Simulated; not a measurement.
Crystal: EuGe3Ir.

```
CELL_PARAMETERS angstrom
-2.23615 2.23615 5.06737
2.23615 -2.23615 5.06737
2.23615 2.23615 -5.06737
ATOMIC_POSITIONS crystal
Ir 0.34772 0.34772 0.00000
Eu 0.00035 0.00035 0.00000
Ge 0.58438 0.58438 0.00000
Ge 0.74508 0.24508 0.50000
Ge 0.24508 0.74508 0.50000
```

The cell is a database's computed one.

Base run:

```yaml
Program: an electronic-structure code
Functional: PBE
Potentials_or_basis: built-in PAW
Cutoff: "420 eV (not typed: the program's choice for these potentials)"
k_mesh: 8 × 8 × 8
Occupations: gaussian, width 0.015 eV
Spin: collinear spin, ferromagnetic start
Starting_moments: "[0.6, 7.0, 0.0, 0.0, 0.0] μB"
```

Its results: band gap on the k mesh none (metal or under the smearing width); pressure -0.3 GPa; net moment 6.78 μB per cell; site moments Ir -0.03; Eu +6.70; Ge -0.01 μB; largest force 0.144 eV/Å.

Task: The run is repeated on the same cell with these changes: functional from PBE to LDA; occupations from gaussian, width 0.015 eV to fermi-dirac, width 0.05 eV. What comes out?

Result: Band gap on the k mesh none (metal or under the smearing width); pressure -7.3 GPa; net moment 6.75 μB per cell; site moments Ir -0.03; Eu +6.69; Ge -0.01 μB; largest force 0.164 eV/Å.

Caveats: without U or exact exchange the f levels are misplaced, which can close gaps and shift moments and volumes; spin-orbit coupling is left out, which moves the levels of the heavy elements (some runs); the PAW data sets come from PBE, with cores solved anew for the run's functional, which leaves a small shift of forces and pressure (some runs).

Wall time of the runs with 5 atoms in the input: PBE single point, 37 s on 2 threads of Intel Xeon Platinum 8488C (Sapphire Rapids); LDA band structure, 1.7 min on 2 threads of Intel Xeon Platinum 8375C (Ice Lake). Launch command: `dft run input.yaml --threads 2 --pin off --max-ram 5632MiB --backend cpu --events-out ev --progress --plain --runs-dir out`. The times give a sense of scale, and aren't a controlled comparison. The hosts were shared, so the times are rough. The program was a development build.
